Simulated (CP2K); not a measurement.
**SnS in CP2K: convergence with ngrids**

Input of the first run (ngrids 1); the others differ in this setting and in those tied to it:

Contents of sns_converge.inp:

```
&GLOBAL
  PROJECT sns_converge
  RUN_TYPE ENERGY_FORCE
  PRINT_LEVEL LOW
&END GLOBAL
&FORCE_EVAL
  METHOD QS
  STRESS_TENSOR ANALYTICAL
  &DFT
    BASIS_SET_FILE_NAME BASIS_MOLOPT_UZH
    POTENTIAL_FILE_NAME POTENTIAL_UZH
    &MGRID
      CUTOFF 450
      REL_CUTOFF 60
      NGRIDS 1
    &END MGRID
    &QS
      METHOD GPW
      EPS_DEFAULT 1.0E-10
    &END QS
    &KPOINTS
      SCHEME MONKHORST-PACK 6 6 6
      GAMMA_CENTERED T
      SYMMETRY T
      SYMMETRY_BACKEND SPGLIB
    &END KPOINTS
    &SCF
      SCF_GUESS ATOMIC
      EPS_SCF 1.0E-6
      MAX_SCF 100
      ADDED_MOS 10
      CHOLESKY OFF
      EPS_EIGVAL 1.0E-7
      &DIAGONALIZATION ON
        ALGORITHM STANDARD
      &END DIAGONALIZATION
      &MIXING ON
        METHOD BROYDEN_MIXING
        ALPHA 0.4
        BETA 1.5
        NBUFFER 8
      &END MIXING
      &SMEAR ON
        METHOD FERMI_DIRAC
        ELECTRONIC_TEMPERATURE [K] 300.557
      &END SMEAR
    &END SCF
    &XC
      &XC_FUNCTIONAL
        &GGA_X_RPBE
        &END GGA_X_RPBE
        &GGA_C_PBE
        &END GGA_C_PBE
      &END XC_FUNCTIONAL
    &END XC
    &PRINT
      &KPOINTS ON
      &END KPOINTS
      &MULLIKEN ON
      &END MULLIKEN
      &MO ON
        ENERGIES T
        OCCUPATION_NUMBERS T
        &EACH
          QS_SCF 0
        &END EACH
        ADD_LAST NUMERIC
      &END MO
    &END PRINT
  &END DFT
  &SUBSYS
    &CELL
      ABC 4.1012193309 4.1012193308 4.1012193308
      ALPHA_BETA_GAMMA 60.0000000008 60.0000000004 60.0000000002
      PERIODIC XYZ
    &END CELL
    &COORD
      Sn  4.1012193309 2.3678400847 1.6743157806
      S   0.0000000000 0.0000000000 0.0000000000
    &END COORD
    &KIND Sn
      BASIS_SET TZVP-MOLOPT-PBE-GTH-q4
      POTENTIAL GTH-PBE-q4
    &END KIND
    &KIND S
      BASIS_SET TZVP-MOLOPT-PBE-GTH-q6
      POTENTIAL GTH-PBE-q6
    &END KIND
    &PRINT
      &ATOMIC_COORDINATES ON
      &END ATOMIC_COORDINATES
      &CELL ON
      &END CELL
    &END PRINT
  &END SUBSYS
  &PRINT
    &FORCES ON
    &END FORCES
    &STRESS_TENSOR ON
    &END STRESS_TENSOR
  &END PRINT
&END FORCE_EVAL
```

Potentials or basis: POTENTIAL_UZH Sn GTH-PBE-q4, S GTH-PBE-q6; TZVP-MOLOPT-PBE-GTH basis.

Launch:

```bash
$ OMP_NUM_THREADS=1 cp2k.psmp -i sns_converge.inp -o sns_converge.out
```

Measurements of this composition are mostly on another form, of space group No. 62.

Hardware: 1 thread of Arm Neoverse N1, with other jobs on the host.

| ngrids | energy less the tightest run, at zero smearing (meV/atom) | SCF cycles | CPU time (s) | peak memory (GiB) |
| --- | --- | --- | --- | --- |
| 1 | 0.00 | 13 | 530 | 0.26 |
| 2 | 0.00 | 13 | 130 | 0.26 |
| 3 | 0.00 | 13 | 36 | 0.26 |
| 4 | 0.00 | 13 | 23 | 0.26 |
| 5 | 0.00 | 13 | 23 | 0.26 |
| 6 | 0.00 | 13 | 23 | 0.26 |

The tightest run that finished is the yardstick and may itself not be fully converged.
